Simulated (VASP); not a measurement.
# Band gap: which k mesh is enough?

VASP 6.6.1, band gap. Wanted: smallest gap over path and mesh within 0.02 eV; direct gap, path and mesh within 0.02 eV.

For each material the setting was tightened step by step while the others stayed fixed. A value counts as enough if it and every tighter one keep the quantity within half of the tolerance of the tightest run.

| Material | Functional | Smallest gap over path and mesh: mesh (spacing, 1/Å) | Direct gap, path and mesh: mesh (spacing, 1/Å) |
|---|---|---|---|
| BAs (F-43m) | TB-mBJ | 8 × 8 × 8 (0.28) | 6 × 6 × 6 (0.38) |
| CdTe (F-43m) | mBJ (alpha 0.488, beta 0.5, e 1) | 6 × 6 × 6 (0.28) | 6 × 6 × 6 (0.28) |
| BN (P6_3/mmc) | TB-mBJ | 10 × 10 × 4 (0.29) | ≤ 4 × 4 × 2 (≥ 0.73) |
| BeS (F-43m) | TB-mBJ | 6 × 6 × 6 (0.37) | 6 × 6 × 6 (0.37) |
| CdS (P6_3mc) | mBJ (alpha 0.488, beta 0.5, e 1) | 4 × 4 × 2 (0.47) | 4 × 4 × 2 (0.47) |
| GaN (F-43m) | TB-mBJ | 5 × 5 × 5 (0.48) | 5 × 5 × 5 (0.48) |

A ≤ means that even the loosest run tried was enough; a > means that the value before the tightest run was still off, so the need isn't settled.

The spacing is the largest over the three reciprocal axes, with the factor 2π.

Timing: 6 timed runs behind this (inputs of 2 to 4 atoms) took 5.1 to 35 min of wall time each (median 16 min), on 4 MPI ranks of various Intel Xeon processors. Launch command: `mpirun -np 4 vasp_std > vasp.out`. The hosts were shared with other jobs, which can slow a run.
